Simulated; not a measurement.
Ionic part of the dielectric constant of BP at 15 GPa, mode by mode

All numbers below come from DFT LDA, scalar-relativistic, plane waves, PAW. Settings: 420 eV plane-wave cutoff, Γ-centred 12×12×8 mesh, fixed occupations. No spin polarisation. Phonons by linear response, acoustic sum rule imposed.

Symmetry: P6_3mc, No. 186, hexagonal system. Conventional cell: a = 3.080 Å, b = 3.080 Å, c = 5.117 Å, α = 90.00°, β = 90.00°, γ = 120.00°. Around B (site symmetry 3m) lie 4 P at 1.89 to 1.91 Å. P (site symmetry 3m) is surrounded by 4 B at 1.89 to 1.91 Å.

Other phases may be more stable at this pressure. The bands were filled as in an insulator; under compression the gap may have closed between mesh points.

The primitive cell has V = 42.04 Å³ and ε∞,yy = 9.008. Each polar mode adds Δε = (4.92064×10⁷/V)·S/ν² along y, with S its oscillator strength in e²/amu, ν in cm⁻¹ and V in Å³.

Task: From these modes, find each Δε and ε0,yy.
```csv
ν (cm⁻¹),S_yy (e²/amu)
879.9,0.1985
```

Result:
```tsv
ν (cm⁻¹)	Δε
879.9	0.30
```

The sum is 0.300, so ε0,yy = 9.31; the run's tensor has 9.31.

Task: Where do the longitudinal modes lie for a wave vector along y?

Result: At 894 cm⁻¹. The Lyddane–Sachs–Teller product Π(ν_LO/ν_TO)² = 1.03 matches ε0/ε∞ = 1.03.

This wurtzite form isn't the usual stable structure of the compound at low pressure.

Cost: 1 run of about 2.4 core-minutes, on Intel Xeon Platinum 8488C (Sapphire Rapids) (shared hosts).